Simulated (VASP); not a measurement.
# Ta2C (P-3m1) in VASP: further runs

One crystal, Ta2C, is run at these levels: LDA, PBE; tasks: relaxation of cell and atoms.

Program: VASP 6.6.1. These are calculated values, not measurements. Logs are shortened: lines on timing, memory, paths and dates and some standing lists are left out, and cuts for length are marked.

## Step 1: The crystal as given

The structure is trigonal, space group P-3m1 (No. 164). The conventional cell has a = 3.106 Å, b = 3.106 Å, c = 4.946 Å, α = 90.00°, β = 90.00°, γ = 120.00°. Around Ta (site symmetry 3m) lie 3 C at 2.18 Å. Around C (site symmetry -3m) lie 6 Ta at 2.18 Å.

## Step 2: Relaxation of cell and atoms, LDA

The input, INCAR:

```
SYSTEM = Ta2C
  PREC = Accurate
  ENCUT = 600
  EDIFF = 1E-6
  ISMEAR = 1
  SIGMA = 0.1
  LREAL = .False.
  LASPH = .True.
  NELM = 80
  ALGO = Normal
  ISIF = 3
  LWAVE = .False.
  LCHARG = .False.
  GGA = CA
  IBRION = 2
  NSW = 90
  EDIFFG = -0.01
```

The input, KPOINTS:

```
regular mesh
0
Gamma
  15 15 8
  0 0 0
```

The input, POSCAR:

```
Ta2C
1.0
    3.1059000000      0.0000000000      0.0000000000
   -1.5529500000      2.6897883016      0.0000000000
    0.0000000000      0.0000000000      4.9464000000
Ta C
2 1
Direct
    0.3333333333      0.6666666667      0.2520100000
    0.6666666667      0.3333333333      0.7479900000
    0.0000000000      0.0000000000      0.0000000000
```

Potentials or basis: VASP PAW LDA potentials, release 64 (Ta_pv, C).

Command:

```sh
cat potpaw_LDA.64/Ta_pv/POTCAR potpaw_LDA.64/C/POTCAR > POTCAR
mpirun -np 1 vasp_std > vasp.out
```

OUTCAR:

```text
SYSTEM = Ta2C
   PREC = Accurate
   ENCUT = 600
   EDIFF = 1E-6
   ISMEAR = 1
   LREAL = .False.
   LASPH = .True.
   NELM = 80
   ISIF = 3
   GGA = CA
   IBRION = 2
   NSW = 90
   EDIFFG = -0.01

 ion  position               nearest neighbor table
   1  0.333  0.667  0.252-   3 2.18   3 2.18   3 2.18   2 3.04   2 3.04   2 3.04   2 3.07   2 3.07
                             2 3.07
   2  0.667  0.333  0.748-   3 2.18   3 2.18   3 2.18   1 3.04   1 3.04   1 3.04   1 3.07   1 3.07
                             1 3.07
   3  0.000  0.000  0.000-   1 2.18   2 2.18   1 2.18   2 2.18   2 2.18   1 2.18

  LATTYP: Found a hexagonal cell.
 ALAT       =     3.1059000000
 C/A-ratio  =     1.5925818603

  Lattice vectors:

 A1 = (   3.1059000000,   0.0000000000,   0.0000000000)
 A2 = (  -1.5529500000,   2.6897883016,   0.0000000000)
 A3 = (   0.0000000000,   0.0000000000,   4.9464000000)

Analysis of symmetry for initial positions (statically):
=====================================================================
 Subroutine PRICEL returns:
 Original cell was already a primitive cell.

 Routine SETGRP: Setting up the symmetry group for a
 hexagonal supercell.

 Subroutine GETGRP returns: Found 12 space group operations
 (whereof 12 operations were pure point group operations)
 out of a pool of 24 trial point group operations.

The static configuration has the point symmetry D_3d.

Analysis of symmetry for dynamics (positions and initial velocities):
=====================================================================
 Subroutine PRICEL returns:
 Original cell was already a primitive cell.

 Routine SETGRP: Setting up the symmetry group for a
 hexagonal supercell.

 Subroutine GETGRP returns: Found 12 space group operations
 (whereof 12 operations were pure point group operations)
 out of a pool of 24 trial point group operations.

The dynamic configuration has the point symmetry D_3d.

 Subroutine INISYM returns: Found 12 space group operations
 (whereof 12 operations are pure point group operations),
 and found     1 'primitive' translations

----------------------------------------------------------------------------------------

                                     Primitive cell

  volume of cell :      41.3233

  direct lattice vectors                    reciprocal lattice vectors
     3.105900000  0.000000000  0.000000000     0.321967868  0.185888235  0.000000000
    -1.552950000  2.689788302  0.000000000     0.000000000  0.371776470  0.000000000
     0.000000000  0.000000000  4.946400000     0.000000000  0.000000000  0.202167233

  length of vectors
     3.105900000  3.105900000  4.946400000     0.371776470  0.371776470  0.202167233

  position of ions in fractional coordinates (direct lattice)
     0.333333333  0.666666667  0.252010000
     0.666666667  0.333333333  0.747990000
     0.000000000  0.000000000  0.000000000

  ion indices of the primitive-cell ions
   primitive index   ion index
                 1           1
                 2           2
                 3           3

----------------------------------------------------------------------------------------

 KPOINTS: regular mesh

Automatic generation of k-mesh.
 Grid dimensions read from file:
 generate k-points for:   15   15    8

 Generating k-lattice:

  Cartesian coordinates                     Fractional coordinates (reciprocal lattice)
     0.021464525  0.012392549  0.000000000     0.066666667  0.000000000  0.000000000
     0.000000000  0.024785098  0.000000000     0.000000000  0.066666667  0.000000000
     0.000000000  0.000000000  0.025270904     0.000000000  0.000000000  0.125000000

  Length of vectors
     0.024785098  0.024785098  0.025270904

  Shift w.r.t. Gamma in fractional coordinates (k-lattice)
     0.000000000  0.000000000  0.000000000

 Subroutine IBZKPT returns following result:
 ===========================================

 Found    192 irreducible k-points:

 Following reciprocal coordinates:
            Coordinates               Weight
  0.000000  0.000000  0.000000      1.000000
  0.066667  0.000000  0.000000      6.000000
  0.133333  0.000000  0.000000      6.000000
  0.200000 -0.000000  0.000000      6.000000
  0.266667  0.000000  0.000000      6.000000
  0.333333 -0.000000  0.000000      6.000000
[... 16 lines left out ...]
  0.333333  0.200000  0.000000     12.000000
  0.400000  0.200000  0.000000      6.000000
 [... further k-points ...]
   k-points           NKPTS =    192   k-points in BZ     NKDIM =    192   number of bands    NBANDS=     17
   number of dos      NEDOS =    301   number of ions     NIONS =      3
   total plane-waves  NPLWV =  31360
   dimension x,y,z NGX =    28 NGY =   28 NGZ =   40
   dimension x,y,z NGXF=    56 NGYF=   56 NGZF=   80
   ions per type =               2   1
   NGX,Y,Z   is equivalent  to a cutoff of  14.99, 14.99, 13.44 a.u.
   NGXF,Y,Z  is equivalent  to a cutoff of  29.97, 29.97, 26.89 a.u.
 SYSTEM =  Ta2C
   PREC   = accura    normal or accurate (medium, high low for compatibility)
   ISTART =      0    job   : 0-new  1-cont  2-samecut
   ICHARG =      2    charge: 1-file 2-atom 10-const
   ISPIN  =      1    spin polarized calculation?
   LNONCOLLINEAR =      F non collinear calculations
   LSORBIT =      F    spin-orbit coupling
   LASPH  =      T    aspherical Exc in radial PAW
   ENCUT  =  600.0 eV  44.10 Ry    6.64 a.u.   6.20  6.20  9.88*2*pi/ulx,y,z
   NELM   =     80;   NELMIN=  2; NELMDL= -5     # of ELM steps
   EDIFF  = 0.1E-05   stopping-criterion for ELM
   LREAL  =      F    real-space projection
   EDIFFG = -.1E-01   stopping-criterion for IOM
   NSW    =     90    number of steps for IOM
   IBRION =      2    ionic relax: 0-MD 1-quasi-New 2-CG
   NFREE  =      1    steps in history (QN), initial steepest desc. (CG)
   ISIF   =      3    stress and relaxation
   ISYM   =      2    0-nonsym 1-usesym 2-fastsym
   POTIM  = 0.5000    time-step for ionic-motion
   TEBEG  =    0.0;   TEEND  =   0.0 temperature during run
   PSTRESS=    0.0 pullay stress
   NELECT =      26.0000    total number of electrons
   NUPDOWN=      -1.0000    fix difference up-down
   EMIN   =  10.00;   EMAX   =-10.00  energy-range for DOS
   EFERMI =   0.00;   METHOD = LEGACY
   ISMEAR =     1;   SIGMA  =   0.10  broadening in eV -4-tet -1-fermi 0-gaus
   EFERMI_NEDOS =   21; number of points for ismear=-14 and -15
   IALGO  =     38    algorithm
   IMIX   =      4    mixing-type and parameters
     AMIX     =   0.40;   BMIX     =  1.00
     AMIX_MAG =   1.60;   BMIX_MAG =  1.00
  volume/ion in A,a.u.               =      13.77        92.95
  Fermi-wavevector in a.u.,A,eV,Ry     =   1.402817  2.650940 26.774843  1.967895
  Thomas-Fermi vector in A             =   2.525541
   LORBIT       =      0    0 simple, 1 ext, 2 COOP (PROOUT), +10 PAW based schemes
   GGA     = CA    functional components
   LHFCALC =     F    Hartree Fock is set to
   AEXX    =    0.0000 exact exchange contribution
   IVDW    =     0    specifies the selected vdW correction
   LEPSILON=     F    determine dielectric tensor
   LRPA    =     F    only Hartree local field effects (RPA)
 conjugate gradient relaxation of ions
 non-spin polarized calculation
 Methfessel and Paxton  Order N= 1 SIGMA  =   0.10
  energy-cutoff  :      600.00
  volume of cell :       41.32
 maximum number of plane-waves:      1412
 NGX is ok and might be reduce to    28
   NGX = 13   NGY = 13   NGZ = 19

--------------------------------------- Ionic step        1  -------------------------------------------

 number of electron      26.0000001 magnetization

 Free energy of the ion-electron system (eV)
  ---------------------------------------------------
  ext. energy  EPLUGINS =         0.00000000
  ---------------------------------------------------
  free energy    TOTEN  =       -37.66413943 eV

  energy without entropy =      -37.66408247  energy(sigma->0) =      -37.66412045

------------------------ aborting loop because EDIFF is reached ----------------------------------------

  FORCE on cell =-STRESS in cart. coord.  units (eV):
  Direction    XX          YY          ZZ          XY          YZ          ZX
  --------------------------------------------------------------------------------------
  -------------------------------------------------------------------------------------
  Total       -1.7563911     -1.7563911     -1.9649051      0.0000000      0.0000000      0.0000000
  in kB      -68.0984147    -68.0984147    -76.1828734      0.0000000      0.0000000      0.0000000
  external PRESSURE =     -70.7932343 kB  Pullay stress =       0.0000000 kB
[... 170 lines left out ...]
  energy  without entropy=      -37.6882125894  energy(sigma->0) =      -37.68813057

--------------------------------------- Ionic step        6  -------------------------------------------

 number of electron      26.0000001 magnetization

 Free energy of the ion-electron system (eV)
  ---------------------------------------------------
  ext. energy  EPLUGINS =         0.00000000
  ---------------------------------------------------
  free energy    TOTEN  =       -37.68818158 eV

  energy without entropy =      -37.68826421  energy(sigma->0) =      -37.68820912

 E-fermi :   6.6632     XC(G=0): -13.0770

 val. band max:        6.6482448182   @ k =   0.4000   0.1333   0.5000
 cond. band min:       6.6803216563   @ k =   0.0667   0.0667   0.5000
 fundamental gap:      0.0320768381
 Fermi energy:         6.6631522892

 k-point     1 :       0.0000    0.0000    0.0000
  band No.  band energies     occupation
      1     -27.9655      2.00000
      2     -27.2073      2.00000
      3     -27.2073      2.00000
      4     -27.0830      2.00000
      5     -27.0830      2.00000
      6     -26.9914      2.00000
[... 9 lines left out ...]
     16       7.8024     -0.00000
     17       9.0471      0.00000
[... 443 lines left out ...]
      1     -27.8221      2.00000
      2     -27.6352      2.00000
      3     -27.5280      2.00000
      4     -27.4717      2.00000
      5     -27.3267      2.00000
      6     -27.2745      2.00000
[... 9 lines left out ...]
     16      10.7416      0.00000
     17      11.1132      0.00000

 [... further k-points ...]

------------------------ aborting loop because EDIFF is reached ----------------------------------------

  FORCE on cell =-STRESS in cart. coord.  units (eV):
  Direction    XX          YY          ZZ          XY          YZ          ZX
  --------------------------------------------------------------------------------------
  -------------------------------------------------------------------------------------
  Total        0.0201877      0.0201877      0.0010449      0.0000000      0.0000000      0.0000000
  in kB        0.8035675      0.8035675      0.0415919      0.0000000      0.0000000      0.0000000
  external PRESSURE =       0.5495756 kB  Pullay stress =       0.0000000 kB
[... 18 lines left out ...]
  FREE ENERGIE OF THE ION-ELECTRON SYSTEM (eV)
  ---------------------------------------------------
  free  energy   TOTEN  =       -37.6881815769 eV

  energy  without entropy=      -37.6882642112  energy(sigma->0) =      -37.68820912

 reached required accuracy - stopping structural energy minimisation
```

Run time: 5.7 min. Hardware: 1 thread of Intel Xeon Platinum 8375C at 2.90GHz (Ice Lake), shared host; peak memory 0.29 GiB.

Results:

* Free energy: -37.6882 eV
* Relaxed volume: 13.42 Å³/atom
* Relaxed cell: a = 3.080 Å, b = 3.080 Å, c = 4.898 Å, α = 90.00°, β = 90.00°, γ = 120.00°
* Space group after relaxing (to 0.05 Å): P-3m1 (No. 164)
* Energy gained by relaxing: 8.0 meV/atom
* Ionic steps: 6
* Pressure after relaxing: 0.1 GPa
* Band gap on the k mesh: none (metal or under the smearing width)

Step by step:
| step | energy change (eV) | largest force (eV/Å) | pressure (GPa) | volume (Å³) |
| --- | --- | --- | --- | --- |
| 1 | 0.0000 | 0.0291 | -7.08 | 41.32 |
| 2 | 0.1477 | 0.9509 | 22.55 | 37.79 |
| 3 | -0.0225 | 0.2049 | -0.25 | 40.35 |
| 4 | -0.0225 | 0.2120 | -0.03 | 40.32 |
| 5 | -0.0240 | 0.0530 | 0.04 | 40.23 |
| 6 | -0.0240 | 0.0002 | 0.05 | 40.25 |

Final structure:
```
Ta C
1.0
     3.08049    0.00000    0.00000
    -1.54024    2.66778    0.00000
     0.00000    0.00000    4.89785
Ta C
2 1
Direct
  0.33333 0.66667 0.25337
  0.66667 0.33333 0.74663
  0.00000 0.00000 0.00000
```

The run has no spin-orbit coupling, so splittings on Ta are missing. LDA usually gives volumes a few per cent too small.

## Step 3: Relaxation of cell and atoms, LDA

This run uses another cell than the first one, of 13.42 Å³/atom, 0.974 times its volume.

Edit INCAR of step 2 so:

```diff
@@ -3,3 +3,3 @@
   ENCUT = 600
-  EDIFF = 1E-6
+  EDIFF = 1E-7
   ISMEAR = 1
@@ -16,2 +16,2 @@
   NSW = 90
-  EDIFFG = -0.01
+  EDIFFG = -0.005
```

KPOINTS is that of step 2.

The input, POSCAR:

```
Ta2C                                    
1.0
    3.0804877610     -0.0000000000      0.0000000000
   -1.5402438805      2.6677806570      0.0000000000
    0.0000000000      0.0000000000      4.8978499883
  Ta              C             
     2     1
Direct
     0.3333333332999970    0.6666666667000030    0.2533679328034503
     0.6666666667000030    0.3333333332999970    0.7466320671965496
     0.0000000000000000    0.0000000000000000    0.0000000000000000
```

Potentials or basis: VASP PAW LDA potentials, release 64 (Ta_pv, C).

Command:

```sh
cat potpaw_LDA.64/Ta_pv/POTCAR potpaw_LDA.64/C/POTCAR > POTCAR
mpirun -np 1 vasp_std > vasp.out
```

Wall time 3.1 min (1 thread of Intel Xeon Platinum 8375C at 2.90GHz (Ice Lake), shared host); peak memory 0.28 GiB.

It converged, with:

```yaml
Free_energy: -37.6874 eV
Relaxed_volume: 13.42 Å³/atom
Relaxed_cell: a = 3.081 Å, b = 3.081 Å, c = 4.898 Å, α = 90.00°, β = 90.00°, γ = 120.00°
Space_group_after_relaxing_to_0.05_Å: P-3m1 (No. 164)
Energy_gained_by_relaxing: 0.0 meV/atom
Ionic_steps: 3
Pressure_after_relaxing: 0.0 GPa
Band_gap_on_the_k_mesh: none (metal or under the smearing width)
```

Final structure:
```
CELL_PARAMETERS angstrom
3.08084 0.00000 0.00000
-1.54042 2.66809 0.00000
0.00000 0.00000 4.89771
ATOMIC_POSITIONS crystal
Ta 0.33333 0.66667 0.25337
Ta 0.66667 0.33333 0.74663
C 0.00000 0.00000 0.00000
```

Levels at points of the mesh, in eV from the Fermi level:
```
           k point  band 10  band 11  band 12  band 13  band 14  band 15  band 16  band 17
(0.00, 0.00, 0.00)    -3.62    -2.81    -0.02     0.51     0.51     1.14     1.14     2.38
(0.00, 0.00, 0.50)    -3.88    -1.85    -1.46    -0.31    -0.31     3.05     3.05     3.54
```

The run has no spin-orbit coupling, so splittings on Ta are missing.

## Step 4: Relaxation of cell and atoms, PBE

The input, INCAR:

```
SYSTEM = Ta2C
PREC = Accurate
ENCUT = 300
EDIFF = 1E-6
ISMEAR = 1
SIGMA = 0.1
LREAL = .FALSE.
LASPH = .TRUE.
NELM = 80
ALGO = Normal
ISIF = 3
LWAVE = .FALSE.
LCHARG = .FALSE.
GGA = PE
IBRION = 2
NSW = 90
EDIFFG = -0.01
```

The input, KPOINTS:

```
regular mesh
0
G
  8 8 4
  0 0 0
```

The input, POSCAR:

```
Ta2C
1.0
    3.1059000000      0.0000000000      0.0000000000
   -1.5529500000      2.6897883016      0.0000000000
    0.0000000000      0.0000000000      4.9464000000
Ta C
2 1
Direct
    0.3333333333      0.6666666667      0.2520100000
    0.6666666667      0.3333333333      0.7479900000
    0.0000000000      0.0000000000      0.0000000000
```

Potentials or basis: VASP PAW PBE potentials, release 64 (Ta_pv, C_s).

Command:

```sh
cat potpaw_PBE.64/Ta_pv/POTCAR potpaw_PBE.64/C_s/POTCAR > POTCAR
mpirun -np 1 vasp_std > vasp.out
```

Run time: 31 s. Hardware: 1 thread of Intel Xeon Platinum 8375C at 2.90GHz (Ice Lake), shared host; peak memory 0.13 GiB.

These settings aren't checked as converged: the numbers below hold their error.

Results:

```yaml
Free_energy: -34.6513 eV
Relaxed_volume: 13.93 Å³/atom
Relaxed_cell: a = 3.119 Å, b = 3.119 Å, c = 4.959 Å, α = 90.00°, β = 90.00°, γ = 120.00°
Space_group_after_relaxing_to_0.05_Å: P-3m1 (No. 164)
Energy_gained_by_relaxing: 2.5 meV/atom
Ionic_steps: 5
Largest_force_after_relaxing: 0.006 eV/Å
Band_gap_on_the_k_mesh: none (metal or under the smearing width)
```

Caveat: the cutoff is under 1.25 times the usual one of these potentials, so pressure, stress and relaxed cells hold a basis-set (Pulay) error.
